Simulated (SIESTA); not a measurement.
# TiSeS in SIESTA: a run that goes wrong, beside a sound one

A flawed run on TiSeS and a sound one for comparison.

Program: SIESTA 5.4.2. These are calculated values, not measurements. Logs are shortened: lines on timing, memory, paths and dates and some standing lists are left out, and cuts for length are marked.

### 1 The structure

The cell holds a slab with vacuum, 6 atoms: a = 3.488 Å, b = 3.488 Å, c = 24.102 Å, α = 90.00°, β = 90.00°, γ = 120.00°.

### 2 A run with an altered input

The input, TiSeS.fdf:

```
SystemName                      TiSeS
SystemLabel                     TiSeS
NumberOfSpecies                 3
NumberOfAtoms                   6
%block ChemicalSpeciesLabel
  1  16 S
  2  22 Ti
  3  34 Se
%endblock ChemicalSpeciesLabel

LatticeConstant                 1.0 Ang
%block LatticeVectors
     3.4882679803     0.0000000000     0.0000000000
    -1.7441339902     3.0209286861     0.0000000000
     0.0000000000     0.0000000000    24.1022028627
%endblock LatticeVectors
AtomicCoordinatesFormat         Fractional
%block AtomicCoordinatesAndAtomicSpecies
     0.0000000000     0.0000000000     0.3111748765  1  S
     0.3333333300     0.6666666600     0.3663613923  2  Ti
     0.6666666700     0.3333333400     0.4323384535  3  Se
     0.0000000000     0.0000000000     0.5676615465  1  S
     0.3333333300     0.6666666600     0.6228480622  2  Ti
     0.6666666700     0.3333333400     0.6888251235  3  Se
%endblock AtomicCoordinatesAndAtomicSpecies

%block kgrid.MonkhorstPack
    6   0   0  0.0
    0   6   0  0.0
    0   0   1  0.0
%endblock kgrid.MonkhorstPack
XC.Functional                   GGA
XC.Authors                      PBE
PAO.BasisSize                   DZP
PAO.EnergyShift                 0.003 Ry
Mesh.Cutoff                     800 Ry
OccupationFunction              FD
ElectronicTemperature           0.05 eV
Slab.DipoleCorrection           vacuum
MaxSCFIterations                60
SCF.MustConverge                false
SCF.Mixer.Method                Pulay
SCF.Mixer.Weight                0.25
SCF.Mixer.History               8
SCF.DM.Tolerance                5.0e-05
SCF.H.Tolerance                 1.0e-03 eV
WriteForces                     true
Charge.Mulliken                 end
Charge.Hirshfeld                end
Charge.Voronoi                  end
SaveRho                         true
SaveElectrostaticPotential      true
%block PAO.Basis
  Ti 5
  n=3 0 2
    3.144 0.000
  n=4 0 2
    8.756 0.000
  n=3 1 2
    3.568 0.000
  n=4 1 1
    8.756
  n=3 2 2
    6.267 0.000
  Se 4
  n=4 0 2
    5.139 0.000
  n=4 1 2
    6.735 0.000
  n=3 2 2
    2.657 0.000
  n=4 2 1
    6.735
%endblock PAO.Basis
Spin                            spin-orbit
```

Potentials or basis: PseudoDojo 0.4 standard (PBE files), DZP (energy shift 0.003 Ry; two zetas on semicore shells).

On the command line:

```sh
$ siesta < TiSeS.fdf > TiSeS.out 2>&1
```

TiSeS.out:

```text
Version         : 5.4.2

                           ***********************
                           *  WELCOME TO SIESTA  *
                           ***********************

 NOTE: Siesta V5 introduces some new defaults for basis-set generation
 NOTE: which might lead to slightly different numerical results.
 NOTE: Please see the manual for full details and compatibility measures.

[... 206 lines left out ...]
Choosing vlocal chloc cutoff:  3.732784
qtot up to nchloc:    6.00004963
atom: Maximum radius for chlocal:    3.73278
atom: Maximum radius for r*vlocal+2*Zval:    3.73278
Reading KB projs from S psml data
The PSML file does not contain lj projs
Stopping Program from Node:    0
The PSML file does not contain lj projs
Stopping Program from Node:    0

Program received signal SIGABRT: Process abort signal.

Backtrace for this error:
```

It took 0.08 s on 1 thread of Arm Neoverse V2, shared host; peak memory 0.18 GiB.

The input was rejected before any iteration. The input was made wrong on purpose: spin-orbit coupling on scalar-relativistic files (Spin = spin-orbit).

### 3 Single point, PBE

Edit TiSeS.fdf of step 2 so:

```diff
@@ -33,3 +33,3 @@
 XC.Authors                      PBE
-PAO.BasisSize                   DZP
+PAO.BasisSize                   SZ
 PAO.EnergyShift                 0.003 Ry
@@ -39,3 +39,3 @@
 Slab.DipoleCorrection           vacuum
-MaxSCFIterations                60
+MaxSCFIterations                120
 SCF.MustConverge                false
@@ -52,24 +52 @@
 SaveElectrostaticPotential      true
-%block PAO.Basis
-  Ti 5
-  n=3 0 2
-    3.144 0.000
-  n=4 0 2
-    8.756 0.000
-  n=3 1 2
-    3.568 0.000
-  n=4 1 1
-    8.756
-  n=3 2 2
-    6.267 0.000
-  Se 4
-  n=4 0 2
-    5.139 0.000
-  n=4 1 2
-    6.735 0.000
-  n=3 2 2
-    2.657 0.000
-  n=4 2 1
-    6.735
-%endblock PAO.Basis
-Spin                            spin-orbit
```

Potentials or basis: PseudoDojo 0.4 standard (PBE files), SZ (energy shift 0.003 Ry).

On the command line:

```sh
$ siesta TiSeS.fdf > TiSeS.out 2>&1
```

Wall time 34 s (1 thread of Arm Neoverse V2, shared host); peak memory 0.39 GiB.

The run converged. Its results:

| Property | Result |
| --- | --- |
| Free energy | -10428.7067 eV |
| Largest force | 0.595 eV/Å |
| Band gap on the k mesh | none (metal or under the smearing width) |
| Hirshfeld charges | S -0.13; Ti +0.21; Se -0.08 e |
| Voronoi charges | S -0.15; Ti +0.25; Se -0.11, -0.10 e |
| Work function | 6.50 eV |

Forces on the atoms (eV/Å):
```
S    0.000  0.000 -0.047
Ti   0.000  0.000 -0.445
Se   0.000  0.000  0.595
S    0.000  0.000 -0.148
Ti   0.000  0.000 -0.488
Se   0.000  0.000  0.535
```

Stress tensor (GPa, compression positive):
```
3.24 0.00 0.00
0.00 3.24 0.00
0.00 0.00 0.90
```

Levels at points of the mesh, in eV from the Fermi level:
| k point | band 31 | band 32 | band 33 | band 34 | band 35 | band 36 | band 37 | band 38 |
| --- | --- | --- | --- | --- | --- | --- | --- | --- |
| (0.00, 0.00, 0.00) | 0.05 | 0.05 | 0.06 | 0.06 | 0.09 | 0.09 | 0.12 | 0.12 |
| (0.50, 0.00, 0.00) | -2.02 | -1.62 | -1.47 | -1.39 | 0.01 | 0.11 | 0.87 | 0.88 |
| (0.00, 0.50, 0.00) | -2.02 | -1.62 | -1.47 | -1.39 | 0.01 | 0.11 | 0.87 | 0.88 |
| (0.50, 0.50, 0.00) | -2.02 | -1.62 | -1.47 | -1.39 | 0.01 | 0.11 | 0.87 | 0.88 |

Caveat: the basis has no polarisation orbitals; Mulliken charges of long-ranged orbitals can have an unphysical sign; the basis of atomic orbitals isn't converged, which shifts pressures, moduli and gaps.
